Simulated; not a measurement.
# ZrO2: the cost of one run

Program: an electronic-structure code. Level of theory: DFT PBE, scalar-relativistic, plane waves, PAW. These are calculated values, not measurements.

5 further runs of the same task are left out: 4 that didn't finish, 1 set aside as unsound or not needed.

### 1 Starting point

It takes space group P4_2/nmc (No. 137, tetragonal). Conventional cell: a = 3.621 Å, b = 3.621 Å, c = 5.282 Å, α = 90.00°, β = 90.00°, γ = 90.00°. Zr (site symmetry -4m2) has 4 O at 2.08 Å as nearest neighbours. O (site symmetry 2mm) has 2 Zr at 2.08 Å as nearest neighbours.

Structure file:

```cif
data_structure
_symmetry_space_group_name_H-M 'P 1'
_symmetry_Int_Tables_number 1
_cell_length_a 3.6211
_cell_length_b 3.6211
_cell_length_c 5.2825
_cell_angle_alpha 90.000
_cell_angle_beta 90.000
_cell_angle_gamma 90.000
_cell_volume 69.26
loop_
_atom_site_label
_atom_site_type_symbol
_atom_site_fract_x
_atom_site_fract_y
_atom_site_fract_z
_atom_site_occupancy
Zr1 Zr 0.00000 0.00000 0.00000 1
Zr2 Zr 0.50000 0.50000 0.50000 1
O1 O 0.00000 0.50000 0.19279 1
O2 O 0.00000 0.50000 0.69279 1
O3 O 0.50000 0.00000 0.30721 1
O4 O 0.50000 0.00000 0.80721 1
```

It is the result of an earlier relaxation at this level (volume 11.54 Å³/atom; gap on the mesh: 4.06 eV).

### 2 Zero of energy

The reference gives a free energy of -10647.8472 eV, pressure 0.01 GPa, largest force 0.000 eV/Å and gap on the mesh 4.06 eV. It was computed beforehand with the settings of the runs below.

### 3 Setting up a one-atom displacement scan

Atom 3 (O) is moved by x along the Cartesian unit vector (0.000, 0.000, 1.000); the cell and all other atoms stay fixed. Forces below are components along that vector, summed over the moved atoms. In a periodic cell its images move with it.

### 4 Point x = -0.200 Å

Input file input.yaml:

```yaml
crystal:
  lattice:
    - [3.6210708618, 0.0, 0.0]
    - [0.0, 3.6210708618, 0.0]
    - [0.0, 0.0, 5.2824585185]
  atoms:
    - { symbol: Zr, position: [0.0, 0.0, 0.0] }
    - { symbol: Zr, position: [0.5, 0.5, 0.5] }
    - { symbol: O, position: [0.0, 0.5, 0.1549269679] }
    - { symbol: O, position: [0.0, 0.5, 0.6927881265] }
    - { symbol: O, position: [0.5, 0.0, 0.3072118735] }
    - { symbol: O, position: [0.5, 0.0, 0.8072118735] }
basis:
  ecutwfc: 420
kpoints:
  mp_grid: { grid: [6, 6, 4] }
hamiltonian:
  xc: pbe
scf:
  occupations: { method: gaussian, width: 0.05 }
output:
  forces: true
  stress: true
  eigenvalues: true
```

Launch:

```
$ dft run input.yaml --threads 1 --pin off --max-ram 2560MiB --backend cpu --events-out ev --progress --plain --runs-dir out
```

What time and memory should one allow on 1 thread of Arm Neoverse V1, shared host?

About 8.2 s, with a peak of 0.33 GiB.
